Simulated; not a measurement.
# B2Ru: a short molecular-dynamics run

A trajectory of B2Ru, a database structure with 6 atoms that was not relaxed first: 40 steps of 1 fs under a Langevin thermostat at 100 K.

Method: DFT PBE, plane waves, PAW, scalar-relativistic, no spin polarisation.

## (1) The starting structure

The cell holds 6 atoms (B4Ru2): a = 4.717 Å, b = 2.910 Å, c = 4.108 Å, α = 90.00°, β = 90.00°, γ = 90.00°.

Structure file:

```
CELL_PARAMETERS angstrom
4.71750 0.00000 0.00000
0.00000 2.90972 0.00000
0.00000 0.00000 4.10813
ATOMIC_POSITIONS crystal
B 0.05900 0.25000 0.63900
B 0.44100 0.25000 0.63900
B 0.55900 0.75000 0.36100
B 0.94100 0.75000 0.36100
Ru 0.25000 0.25000 0.15080
Ru 0.75000 0.75000 0.84920
```

## (2) Molecular dynamics

Input file input.yaml:

```yaml
crystal:
  lattice:
    - [4.717497, 0.0, 0.0]
    - [0.0, 2.909716, 0.0]
    - [0.0, 0.0, 4.108132]
  atoms:
    - { symbol: B, position: [0.059, 0.25, 0.639] }
    - { symbol: B, position: [0.441, 0.25, 0.639] }
    - { symbol: B, position: [0.559, 0.75, 0.361] }
    - { symbol: B, position: [0.941, 0.75, 0.361] }
    - { symbol: Ru, position: [0.25, 0.25, 0.1508] }
    - { symbol: Ru, position: [0.75, 0.75, 0.8492] }
kpoints:
  mp_grid: { grid: [3, 5, 4] }
magnetization:
  spin_polarized: false
scf:
  occupations: { method: fermi_dirac, width: 0.1 }
hamiltonian:
  pseudopotentials: { kind: paw }
  xc: pbe
basis:
  ecutwfc: 420
md:
  timestep: 1.0
  n_steps: 40
  ensemble: nvt_langevin
  temperature: 100.0
  initial_velocities: maxwell_boltzmann
  seed: 348528
```

Command:

```bash
> dft run input.yaml --threads 2 --pin off --max-ram 2560MiB --backend cpu --events-out ev --progress --plain --runs-dir out
```

The program printed:

```text
Warning: md: disabling space-group detection — thermal motion breaks the input geometry's symmetry, so no spatial operation reduces the k-mesh or symmetrises the density; time reversal is kept, so that k and −k are solved as one point where they differ and the mesh holds both, and exact exchange and, on two spinor components, a DFT+U term hold to it where the run has them: on two components no moment then forms, and a state that bears one, which a typed moment (crystal.atoms[].spin; refused beside efield: under a hybrid functional) reaches, can lie lower, under hf by electronvolts; crystal.symmetry.detect: false (a key that needs symmetry detection or time reversal refuses this as the deck is read) with time_reversal: false beside it drops time reversal too
Warning: RAYON_NUM_THREADS=2 ignored (pool sized by the plan → 2); use --threads N
Engine: dft, aarch64-unknown-linux-gnu
Pseudopotentials: kind: paw
Pseudopotential: B, paw, valence charge 3, recommended cutoff 420 eV (normal), B.paw
Pseudopotential: Ru, paw, valence charge 16, recommended cutoff 420 eV (normal), Ru.paw
Functional definition: PBE
  parameter kappa = 0.804
  parameter beta = 0.06672455060314922
  exchange = pbe_x(kappa = kappa, mu = beta*pi^2/3)
  correlation = pbe_c(beta = beta)
Crystal: 6 atoms, lattice volume = 56.391 Å³
Basis set: ecut = 420 eV, 1111 PW (Γ), exchange–correlation on 64×40×60 points (8 copies of the dense FFT grid, shifted against one another)
Bands: 28, of which v1, the nominal top of the filled ones, is band 22 counted from 1 (21 counted from 0)
Symmetry: 1 space group operations
k-points: 31 of 60 (time reversal used)
Non-local potential: B, projectors of the file, l = 0: 2, l = 1: 2, l = 2: 1
Non-local potential: Ru, projectors of the file, l = 0: 3, l = 1: 2, l = 2: 2, l = 3: 1
PAW form: soft (Blöchl's): semilocal exchange-correlation on the pseudo side does not see the compensation charge
PAW one-centre angular grid: B, 110 points (default); XC on 64 Gauss nodes
PAW one-centre angular grid: Ru, 590 points (default); XC on 64 Gauss nodes
Initial density: superposition of atomic densities (neutral atoms: chi_scale 0, normalization atom), corrected by the library's trained network
Initial wavefunctions: pseudopotential atomic-orbital guess
Functional: x = pbe(κ = 0.804, μ = 0.2195149727645171), c = pbe(β = 0.06672455060314922)
SCF iter   1: F=—  HF=-12382.648507 eV  |F-HF|=—  |Δ(HF+E_count)|=         —  Δρ=8.56e-3  dr2=1.82e-2  ethr=1.77e-3  ⟨swp⟩=5.8  Hψ=3588  notcnv=0
preconditioner: auto → Kerker (q_TF=auto, 2.618 Å⁻¹)  [metal: Δε(μ)=0.164 eV  Ē_g=7.931 eV  σ=0.100 eV  W_gap=0.34  n_scr=14 (ndim 8)  ℏωp=26.2 eV  f_vac=0.000  D(μ)=0.96/eV (n_scr^D=4)]
SCF iter   2: F=—  HF=-12382.646210 eV  |F-HF|=—  |Δ(HF+E_count)|=   2.30e-3  Δρ=4.00e-3  dr2=4.32e-3  ethr=4.14e-5  ⟨swp⟩=1.6  Hψ=1262  notcnv=0
SCF iter   3: F=—  HF=-12382.645708 eV  |F-HF|=—  |Δ(HF+E_count)|=   5.02e-4  Δρ=5.82e-4  dr2=1.05e-4  ethr=9.82e-6  ⟨swp⟩=2.3  Hψ=1554  notcnv=0
SCF iter   4: F=—  HF=-12382.645706 eV  |F-HF|=—  |Δ(HF+E_count)|=   2.30e-6  Δρ=9.83e-5  dr2=7.21e-6  ethr=2.40e-7  ⟨swp⟩=2.3  Hψ=1302  notcnv=0
SCF iter   5: F=—  HF=-12382.645739 eV  |F-HF|=—  |Δ(HF+E_count)|=   3.28e-5  Δρ=3.07e-5  dr2=4.41e-7  ethr=1.64e-8  ⟨swp⟩=2.7  Hψ=1332  notcnv=0
SCF iter   6: F=—  HF=-12382.645740 eV  |F-HF|=—  |Δ(HF+E_count)|=   1.09e-6  Δρ=9.27e-6  dr2=5.74e-8  ethr=1.00e-9  ⟨swp⟩=2.7  Hψ=1566  notcnv=0
SCF iter   7: F=-12382.645740 eV  HF=-12382.645740 eV  |F-HF|=1.78e-10  |Δ(HF+E_count)|=   5.80e-9  Δρ=2.26e-6  dr2=2.46e-9  ethr=1.36e-11  ⟨swp⟩=3.0  Hψ=3603  notcnv=0
SCF 1 converged in 7 iterations: F = -12382.645740 eV  dr2 = 2.46e-9
md step     0: t =     0.00 fs  T =    83.3 K  F+E_penalty+E_count = -12382.64573970 eV  E_kin = 0.064630 eV  (7 SCF iters)
Initial density: handed on by an earlier stage of this run
Initial wavefunctions: those handed on with the density
iter 1 solved again at ethr=1.07e-6 eV; its pass at ethr=3.10e-3 eV (dr2=4.72e-4 eV) is discarded
SCF iter   1: F=—  HF=-12382.647329 eV  |F-HF|=—  |Δ(HF+E_count)|=         —  Δρ=8.15e-4  dr2=5.27e-4  ethr=1.07e-6  ⟨swp⟩=2.0  Hψ=4078  notcnv=0
preconditioner: auto → Kerker (q_TF=auto, 2.618 Å⁻¹)  [metal: Δε(μ)=0.102 eV  Ē_g=7.936 eV  σ=0.100 eV  W_gap=0.25  n_scr=14 (ndim 8)  ℏωp=26.2 eV  f_vac=0.000  D(μ)=1.09/eV (n_scr^D=4)]
SCF iter   2: F=—  HF=-12382.647249 eV  |F-HF|=—  |Δ(HF+E_count)|=   7.92e-5  Δρ=4.64e-4  dr2=1.89e-4  ethr=1.07e-6  ⟨swp⟩=1.0  Hψ=868  notcnv=0
SCF iter   3: F=—  HF=-12382.647200 eV  |F-HF|=—  |Δ(HF+E_count)|=   4.94e-5  Δρ=5.75e-5  dr2=3.06e-6  ethr=4.30e-7  ⟨swp⟩=2.1  Hψ=1187  notcnv=0
SCF iter   4: F=—  HF=-12382.647237 eV  |F-HF|=—  |Δ(HF+E_count)|=   3.67e-5  Δρ=1.46e-5  dr2=1.50e-7  ethr=6.96e-9  ⟨swp⟩=2.1  Hψ=1272  notcnv=0
SCF iter   5: F=—  HF=-12382.647237 eV  |F-HF|=—  |Δ(HF+E_count)|=   1.08e-8  Δρ=3.47e-6  dr2=1.02e-8  ethr=3.42e-10  ⟨swp⟩=2.4  Hψ=1305  notcnv=0
SCF iter   6: F=-12382.647237 eV  HF=-12382.647237 eV  |F-HF|=1.15e-10  |Δ(HF+E_count)|=  4.15e-10  Δρ=1.17e-6  dr2=5.33e-10  ethr=1.36e-11  ⟨swp⟩=4.0  Hψ=3067  notcnv=0
SCF 2 converged in 6 iterations: F = -12382.647237 eV  dr2 = 5.33e-10
md step     1: t =     1.00 fs  T =    97.7 K  F+E_penalty+E_count = -12382.64723661 eV  E_kin = 0.075785 eV  (6 SCF iters)
iter 1 solved again at ethr=1.08e-6 eV; its pass at ethr=3.10e-3 eV (dr2=4.76e-4 eV) is discarded
SCF iter   1: F=—  HF=-12382.648072 eV  |F-HF|=—  |Δ(HF+E_count)|=         —  Δρ=8.32e-4  dr2=5.28e-4  ethr=1.08e-6  ⟨swp⟩=2.0  Hψ=4096  notcnv=0
preconditioner: auto → Kerker (q_TF=auto, 2.618 Å⁻¹)  [metal: Δε(μ)=0.111 eV  Ē_g=7.936 eV  σ=0.100 eV  W_gap=0.27  n_scr=14 (ndim 8)  ℏωp=26.2 eV  f_vac=0.000  D(μ)=1.08/eV (n_scr^D=4)]
SCF iter   2: F=—  HF=-12382.647993 eV  |F-HF|=—  |Δ(HF+E_count)|=   7.92e-5  Δρ=4.73e-4  dr2=1.89e-4  ethr=1.08e-6  ⟨swp⟩=1.0  Hψ=868  notcnv=0
SCF iter   3: F=—  HF=-12382.647943 eV  |F-HF|=—  |Δ(HF+E_count)|=   4.99e-5  Δρ=5.84e-5  dr2=3.09e-6  ethr=4.30e-7  ⟨swp⟩=2.1  Hψ=1191  notcnv=0
SCF iter   4: F=—  HF=-12382.647976 eV  |F-HF|=—  |Δ(HF+E_count)|=   3.31e-5  Δρ=1.50e-5  dr2=1.48e-7  ethr=7.02e-9  ⟨swp⟩=2.1  Hψ=1279  notcnv=0
SCF iter   5: F=—  HF=-12382.647976 eV  |F-HF|=—  |Δ(HF+E_count)|=   8.37e-9  Δρ=3.54e-6  dr2=1.04e-8  ethr=3.37e-10  ⟨swp⟩=2.5  Hψ=1307  notcnv=0
SCF iter   6: F=-12382.647976 eV  HF=-12382.647976 eV  |F-HF|=1.16e-10  |Δ(HF+E_count)|=  3.64e-10  Δρ=1.20e-6  dr2=5.62e-10  ethr=1.36e-11  ⟨swp⟩=4.0  Hψ=3065  notcnv=0
SCF 3 converged in 6 iterations: F = -12382.647976 eV  dr2 = 5.62e-10
md step     2: t =     2.00 fs  T =   101.1 K  F+E_penalty+E_count = -12382.64797585 eV  E_kin = 0.078374 eV  (6 SCF iters)
[... from here on, the SCF cycles and remarks between the steps are left out ...]
md step     3: t =     3.00 fs  T =   107.3 K  F+E_penalty+E_count = -12382.64808242 eV  E_kin = 0.083199 eV  (6 SCF iters)
md step     4: t =     4.00 fs  T =   103.1 K  F+E_penalty+E_count = -12382.64779872 eV  E_kin = 0.079944 eV  (6 SCF iters)
md step     5: t =     5.00 fs  T =   100.2 K  F+E_penalty+E_count = -12382.64695212 eV  E_kin = 0.077733 eV  (4 SCF iters)
md step     6: t =     6.00 fs  T =    90.0 K  F+E_penalty+E_count = -12382.64559343 eV  E_kin = 0.069793 eV  (4 SCF iters)
md step     7: t =     7.00 fs  T =    84.4 K  F+E_penalty+E_count = -12382.64409847 eV  E_kin = 0.065459 eV  (4 SCF iters)
md step     8: t =     8.00 fs  T =    81.3 K  F+E_penalty+E_count = -12382.64260167 eV  E_kin = 0.063044 eV  (4 SCF iters)
md step     9: t =     9.00 fs  T =    83.4 K  F+E_penalty+E_count = -12382.64133187 eV  E_kin = 0.064712 eV  (4 SCF iters)
md step    10: t =    10.00 fs  T =    80.2 K  F+E_penalty+E_count = -12382.64044032 eV  E_kin = 0.062194 eV  (6 SCF iters)
md step    11: t =    11.00 fs  T =    81.6 K  F+E_penalty+E_count = -12382.63956974 eV  E_kin = 0.063249 eV  (4 SCF iters)
md step    12: t =    12.00 fs  T =    78.9 K  F+E_penalty+E_count = -12382.63798846 eV  E_kin = 0.061169 eV  (4 SCF iters)
md step    13: t =    13.00 fs  T =    75.1 K  F+E_penalty+E_count = -12382.63573274 eV  E_kin = 0.058272 eV  (4 SCF iters)
md step    14: t =    14.00 fs  T =    68.3 K  F+E_penalty+E_count = -12382.63351579 eV  E_kin = 0.052945 eV  (4 SCF iters)
md step    15: t =    15.00 fs  T =    67.9 K  F+E_penalty+E_count = -12382.63150626 eV  E_kin = 0.052623 eV  (4 SCF iters)
md step    16: t =    16.00 fs  T =    59.7 K  F+E_penalty+E_count = -12382.62961095 eV  E_kin = 0.046335 eV  (4 SCF iters)
md step    17: t =    17.00 fs  T =    58.9 K  F+E_penalty+E_count = -12382.62831461 eV  E_kin = 0.045700 eV  (4 SCF iters)
md step    18: t =    18.00 fs  T =    55.8 K  F+E_penalty+E_count = -12382.62798945 eV  E_kin = 0.043264 eV  (4 SCF iters)
md step    19: t =    19.00 fs  T =    65.3 K  F+E_penalty+E_count = -12382.62834903 eV  E_kin = 0.050635 eV  (4 SCF iters)
md step    20: t =    20.00 fs  T =    66.1 K  F+E_penalty+E_count = -12382.62930155 eV  E_kin = 0.051275 eV  (6 SCF iters)
md step    21: t =    21.00 fs  T =    69.7 K  F+E_penalty+E_count = -12382.63063830 eV  E_kin = 0.054056 eV  (4 SCF iters)
md step    22: t =    22.00 fs  T =    66.5 K  F+E_penalty+E_count = -12382.63217545 eV  E_kin = 0.051593 eV  (4 SCF iters)
md step    23: t =    23.00 fs  T =    68.1 K  F+E_penalty+E_count = -12382.63337909 eV  E_kin = 0.052802 eV  (4 SCF iters)
md step    24: t =    24.00 fs  T =    71.3 K  F+E_penalty+E_count = -12382.63380397 eV  E_kin = 0.055310 eV  (4 SCF iters)
md step    25: t =    25.00 fs  T =    80.2 K  F+E_penalty+E_count = -12382.63367288 eV  E_kin = 0.062219 eV  (4 SCF iters)
md step    26: t =    26.00 fs  T =    77.1 K  F+E_penalty+E_count = -12382.63271254 eV  E_kin = 0.059787 eV  (3 SCF iters)
md step    27: t =    27.00 fs  T =    72.3 K  F+E_penalty+E_count = -12382.63080588 eV  E_kin = 0.056039 eV  (3 SCF iters)
md step    28: t =    28.00 fs  T =    77.4 K  F+E_penalty+E_count = -12382.62822578 eV  E_kin = 0.059998 eV  (3 SCF iters)
md step    29: t =    29.00 fs  T =    74.4 K  F+E_penalty+E_count = -12382.62526525 eV  E_kin = 0.057678 eV  (3 SCF iters)
md step    30: t =    30.00 fs  T =    65.7 K  F+E_penalty+E_count = -12382.62234427 eV  E_kin = 0.050929 eV  (6 SCF iters)
md step    31: t =    31.00 fs  T =    59.8 K  F+E_penalty+E_count = -12382.61986238 eV  E_kin = 0.046385 eV  (4 SCF iters)
md step    32: t =    32.00 fs  T =    56.4 K  F+E_penalty+E_count = -12382.61777836 eV  E_kin = 0.043742 eV  (4 SCF iters)
md step    33: t =    33.00 fs  T =    57.2 K  F+E_penalty+E_count = -12382.61627977 eV  E_kin = 0.044363 eV  (4 SCF iters)
md step    34: t =    34.00 fs  T =    57.2 K  F+E_penalty+E_count = -12382.61537910 eV  E_kin = 0.044342 eV  (4 SCF iters)
md step    35: t =    35.00 fs  T =    56.8 K  F+E_penalty+E_count = -12382.61483938 eV  E_kin = 0.044079 eV  (4 SCF iters)
md step    36: t =    36.00 fs  T =    66.2 K  F+E_penalty+E_count = -12382.61479054 eV  E_kin = 0.051312 eV  (3 SCF iters)
md step    37: t =    37.00 fs  T =    57.7 K  F+E_penalty+E_count = -12382.61537173 eV  E_kin = 0.044782 eV  (4 SCF iters)
md step    38: t =    38.00 fs  T =    58.7 K  F+E_penalty+E_count = -12382.61661971 eV  E_kin = 0.045513 eV  (4 SCF iters)
md step    39: t =    39.00 fs  T =    64.1 K  F+E_penalty+E_count = -12382.61846557 eV  E_kin = 0.049716 eV  (4 SCF iters)
iter 1 solved again at ethr=5.92e-7 eV; its pass at ethr=3.10e-3 eV (dr2=2.60e-4 eV) is discarded
SCF iter   1: F=—  HF=-12382.620972 eV  |F-HF|=—  |Δ(HF+E_count)|=         —  Δρ=6.28e-4  dr2=2.42e-4  ethr=5.92e-7  ⟨swp⟩=2.2  Hψ=3991  notcnv=0
preconditioner: auto → Kerker (q_TF=auto, 2.618 Å⁻¹)  [metal: Δε(μ)=0.175 eV  Ē_g=8.031 eV  σ=0.100 eV  W_gap=0.38  n_scr=14 (ndim 8)  ℏωp=26.2 eV  f_vac=0.000  D(μ)=0.74/eV (n_scr^D=4)]
SCF iter   2: F=—  HF=-12382.620925 eV  |F-HF|=—  |Δ(HF+E_count)|=   4.69e-5  Δρ=3.65e-4  dr2=9.00e-5  ethr=5.49e-7  ⟨swp⟩=1.0  Hψ=868  notcnv=0
SCF iter   3: F=—  HF=-12382.620945 eV  |F-HF|=—  |Δ(HF+E_count)|=   1.99e-5  Δρ=4.20e-5  dr2=9.34e-7  ethr=2.05e-7  ⟨swp⟩=2.0  Hψ=1258  notcnv=0
SCF iter   4: F=—  HF=-12382.620947 eV  |F-HF|=—  |Δ(HF+E_count)|=   1.70e-6  Δρ=9.55e-6  dr2=3.34e-8  ethr=2.12e-9  ⟨swp⟩=2.0  Hψ=1286  notcnv=0
iter 5 did not close the SCF: its close was put off for the readings that it lacked (scf_convergence_deferred on its scf_iter line)
SCF iter   5: F=-12382.620947 eV  HF=-12382.620947 eV  |F-HF|=1.34e-9  |Δ(HF+E_count)|=   4.13e-9  Δρ=2.40e-6  dr2=3.84e-9  ethr=7.60e-11  ⟨swp⟩=2.1  Hψ=1458  notcnv=0
SCF iter   6: F=-12382.620947 eV  HF=-12382.620947 eV  |F-HF|=4.00e-11  |Δ(HF+E_count)|=  3.09e-11  Δρ=7.82e-7  dr2=1.89e-10  ethr=8.73e-12  ⟨swp⟩=2.8  Hψ=3334  notcnv=0
SCF 41 converged in 6 iterations: F = -12382.620947 eV  dr2 = 1.89e-10
md step    40: t =    40.00 fs  T =    62.2 K  F+E_penalty+E_count = -12382.62094708 eV  E_kin = 0.048245 eV  (6 SCF iters)
SCF converged after 6 iterations
Free energy (F): -12382.620947 eV
Harris-Foulkes:  -12382.620947 eV  (|F-HF|=4.00e-11)
Internal energy: -12382.591531 eV  (E = F + TS)
E sigma→0 (E₀):  -12382.606239 eV
Entropy (-TS):   -0.029416 eV (-4.903 meV/atom)
Fermi energy:    16.596643 eV
--- Per-component energies (eV) ---
  E_band       = -227.101082
  E_kinetic    = 1217.050898
  E_local      = -3499.828802  (includes V_loc(G=0)·N_el)
  E_nonlocal   = 730.220639
  E_hartree    = 1204.410233
  E_xc         = -509.144709
  E_vxc        = -630.592132  (∫ρ·V_xc dr)
  E_paw        = -7235.043298  (= ΣΔE_a)
  E_vpaw       = -452.771651  (= ΣTr[D̂ρ^β])
  E_aug_tail   = -0.000393  (compensation charges beyond the density's cutoff)
  E_ewald      = -4290.256098
  E_smearing   = -0.029416  (= −TS)
  E_closure    = -0.000000  (closes the sum)
  Σ components = -12382.620947   (vs F -12382.620947, Δ=0.00e0)
--- Forces (eV/Å), atoms counted from 1 ---
  atom   1  B     -0.20066794     0.17683719     0.05395340
  atom   2  B     -0.14276578     0.19376598    -0.32662231
  atom   3  B      0.05407862    -0.11874496     0.46800814
  atom   4  B     -0.54706755    -0.23784005     0.51585430
  atom   5  Ru     0.62200669     0.08589780    -0.94596740
  atom   6  Ru     0.21441676    -0.09992440     0.23477963
  max |Σ_I F_I| component: 8.44e-6 eV/Å
--- MD trajectory: 40 steps, t = 0.0 → 40.0 fs ---
  final state: T = 62.2 K   F+E_penalty+E_count = -12382.62094708 eV   E_kin = 0.048245 eV
```

It took 52 s on 2 threads of Arm Neoverse V2, shared host; peak memory 0.38 GiB.

## (3) What the atoms did

One step in 3; energies are changes from step 0; msd is the mean square displacement from the start, the centre of mass held:

```
time (fs)  T (K)  potential energy change (meV/atom)  msd B (Å²)  msd Ru (Å²)
      0.0     83                                 0.0       0.000        0.000
      3.0    107                                -0.4       0.000        0.000
      6.0     90                                 0.0       0.001        0.000
      9.0     83                                 0.7       0.001        0.000
     12.0     79                                 1.3       0.002        0.000
     15.0     68                                 2.4       0.003        0.001
     18.0     56                                 3.0       0.003        0.001
     21.0     70                                 2.5       0.003        0.001
     24.0     71                                 2.0       0.003        0.001
     27.0     72                                 2.5       0.003        0.002
     30.0     66                                 3.9       0.003        0.002
     33.0     57                                 4.9       0.003        0.002
     36.0     66                                 5.2       0.002        0.002
     39.0     64                                 4.5       0.002        0.002
     40.0     62                                 4.1       0.002        0.002
```

time (fs), T (K) and a bar:
```
      0.0         83 ################
      2.0        101 ##########################
      3.0        107 ##############################
      5.0        100 ##########################
      7.0         84 ################
      9.0         83 ################
     10.0         80 ##############
     12.0         79 #############
     14.0         68 #######
     16.0         60 ##
     17.0         59 #
     19.0         65 #####
     21.0         70 ########
     23.0         68 #######
     24.0         71 #########
     26.0         77 ############
     28.0         77 ############
     30.0         66 #####
     31.0         60 ##
     33.0         57 
     35.0         57 
     37.0         58 #
     38.0         59 #
     40.0         62 ###
```

## (4) Frames from the trajectory

Extended XYZ, with forces in eV/Å:

```xyz
6
Lattice="4.717 0.000 0.000 0.000 2.910 0.000 0.000 0.000 4.108" Properties=species:S:1:pos:R:3:forces:R:3 pbc="T T T" time_fs=5.0 T=100 dE=-0.0012
B     0.284    0.722    2.636   -0.285   -0.006   -0.272
B     2.095    0.733    2.600    0.211   -0.082    0.128
B     2.651    2.177    1.489   -0.572    0.067    0.012
B     4.441    2.162    1.501    0.499    0.176   -0.077
Ru    1.174    0.726    0.625    0.092   -0.077    0.535
Ru    3.540    2.186    3.481    0.055   -0.077   -0.327
6
Lattice="4.717 0.000 0.000 0.000 2.910 0.000 0.000 0.000 4.108" Properties=species:S:1:pos:R:3:forces:R:3 pbc="T T T" time_fs=10.0 T=80 dE=0.0053
B     0.284    0.722    2.638   -0.146   -0.043   -0.228
B     2.111    0.734    2.578    0.048   -0.097    0.424
B     2.660    2.177    1.498   -0.616    0.074   -0.216
B     4.455    2.151    1.516    0.373    0.288   -0.285
Ru    1.168    0.725    0.632    0.223   -0.104    0.290
Ru    3.541    2.189    3.473    0.118   -0.118    0.015
6
Lattice="4.717 0.000 0.000 0.000 2.910 0.000 0.000 0.000 4.108" Properties=species:S:1:pos:R:3:forces:R:3 pbc="T T T" time_fs=15.0 T=68 dE=0.0142
B     0.277    0.722    2.631    0.002   -0.057   -0.040
B     2.127    0.733    2.566   -0.137   -0.066    0.592
B     2.661    2.182    1.504   -0.532    0.024   -0.392
B     4.478    2.149    1.526    0.068    0.345   -0.392
Ru    1.163    0.725    0.641    0.398   -0.107   -0.027
Ru    3.541    2.192    3.467    0.200   -0.140    0.259
6
Lattice="4.717 0.000 0.000 0.000 2.910 0.000 0.000 0.000 4.108" Properties=species:S:1:pos:R:3:forces:R:3 pbc="T T T" time_fs=20.0 T=66 dE=0.0164
B     0.272    0.717    2.622    0.067    0.010    0.135
B     2.136    0.727    2.570   -0.247    0.052    0.501
B     2.657    2.191    1.497   -0.398   -0.087   -0.320
B     4.494    2.147    1.524   -0.195    0.364   -0.369
Ru    1.159    0.726    0.648    0.576   -0.135   -0.312
Ru    3.542    2.196    3.461    0.198   -0.204    0.365
6
Lattice="4.717 0.000 0.000 0.000 2.910 0.000 0.000 0.000 4.108" Properties=species:S:1:pos:R:3:forces:R:3 pbc="T T T" time_fs=25.0 T=80 dE=0.0121
B     0.273    0.712    2.613   -0.001    0.121    0.288
B     2.139    0.721    2.589   -0.295    0.175    0.204
B     2.648    2.200    1.477   -0.215   -0.194   -0.002
B     4.503    2.158    1.514   -0.395    0.239   -0.234
Ru    1.157    0.727    0.655    0.718   -0.108   -0.586
Ru    3.543    2.199    3.455    0.188   -0.234    0.331
6
Lattice="4.717 0.000 0.000 0.000 2.910 0.000 0.000 0.000 4.108" Properties=species:S:1:pos:R:3:forces:R:3 pbc="T T T" time_fs=30.0 T=66 dE=0.0234
B     0.275    0.713    2.611   -0.110    0.210    0.354
B     2.137    0.717    2.611   -0.280    0.261   -0.088
B     2.639    2.207    1.456   -0.014   -0.235    0.342
B     4.511    2.178    1.500   -0.621    0.043   -0.006
Ru    1.156    0.731    0.662    0.820   -0.055   -0.840
Ru    3.542    2.201    3.451    0.205   -0.224    0.238
6
Lattice="4.717 0.000 0.000 0.000 2.910 0.000 0.000 0.000 4.108" Properties=species:S:1:pos:R:3:forces:R:3 pbc="T T T" time_fs=35.0 T=57 dE=0.0309
B     0.276    0.719    2.616   -0.188    0.231    0.276
B     2.129    0.719    2.627   -0.220    0.254   -0.263
B     2.633    2.207    1.447    0.061   -0.197    0.507
B     4.505    2.197    1.480   -0.670   -0.130    0.286
Ru    1.156    0.734    0.669    0.797    0.018   -0.989
Ru    3.540    2.203    3.450    0.220   -0.176    0.184
6
Lattice="4.717 0.000 0.000 0.000 2.910 0.000 0.000 0.000 4.108" Properties=species:S:1:pos:R:3:forces:R:3 pbc="T T T" time_fs=40.0 T=62 dE=0.0248
B     0.274    0.731    2.629   -0.201    0.177    0.054
B     2.117    0.728    2.637   -0.143    0.194   -0.327
B     2.627    2.205    1.453    0.054   -0.119    0.468
B     4.489    2.215    1.462   -0.547   -0.238    0.516
Ru    1.160    0.738    0.672    0.622    0.086   -0.946
Ru    3.537    2.204    3.448    0.214   -0.100    0.235
```

## (5) Outcome

```
                             quantity                       value
                               length            40 steps of 1 fs
     temperature, first and last step                 83 and 62 K
             temperature, second half  mean 66 K, from 56 to 80 K
        potential energy, second half  +4 meV/atom from the start
mean square displacement, second half        B 0.003, Ru 0.002 Å²
```

Against a set 100 K the second half averages 66 K with a spread of 7 K (in equilibrium 6 atoms would scatter by about 33 K, over a far longer run); 4 meV/atom has gone into potential energy, and a thermostat that acts over some 100 fs has not made it up in 40 fs. No atom gets farther than 0.08 Å from its start, with the drift of the whole removed, against a typical distance of 1.8 Å between sites at the start. A run of 40 fs with 6 atoms shows the motion but fixes no equilibrium value.
